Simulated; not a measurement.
Wanted: the native input for a run.

| Property | Result |
| --- | --- |
| Task | single point |
| Functional | PBE |
| Potentials or basis | built-in PAW |
| Cutoff | 420 eV (not typed: the program's choice for these potentials) |
| k mesh | 8 × 8 × 8 |
| Occupations | fermi-dirac, width 0.05 eV |
| Spin | no spin polarisation |

Crystal: YCl.

```
Y Cl
1.0
     1.87615    1.08320    9.17500
    -1.87615    1.08320    9.17500
     0.00000   -2.16639    9.17500
Y Cl
2 2
Cartesian
  0.0000 0.0000 21.5568
  0.0000 0.0000 5.9682
  0.0000 0.0000 16.8370
  0.0000 0.0000 10.6880
```

These files were run (other wordings do the same):

input.yaml

```yaml
crystal:
  lattice:
    - [1.87615, 1.0831957075, 9.175]
    - [-1.87615, 1.0831957075, 9.175]
    - [0.0, -2.1663914151, 9.175]
  atoms:
    - { symbol: "Y", position: [0.78317, 0.78317, 0.78317] }
    - { symbol: "Y", position: [0.21683, 0.21683, 0.21683] }
    - { symbol: Cl, position: [0.6117, 0.6117, 0.6117] }
    - { symbol: Cl, position: [0.3883, 0.3883, 0.3883] }
hamiltonian:
  xc: pbe
  pseudopotentials: { kind: paw }
kpoints:
  mp_grid: { grid: [8, 8, 8] }
scf:
  occupations: { method: fermi_dirac, width: 0.05 }
output:
  forces: true
  stress: true
  eigenvalues: true
```

Potentials or basis: built-in PAW.

Launch:

```sh
$ dft run input.yaml --threads 2 --pin off --max-ram 5120MiB --backend cpu --events-out ev --progress --plain --runs-dir out
```

Results of the run:

The pressure is 1.7 GPa. The largest force is 0.152 eV/Å and the band gap on the k mesh is none (metal or under the smearing width).

Wall time 4.2 s on 2 threads of Arm Neoverse V1 (shared host), peak memory 0.44 GiB.
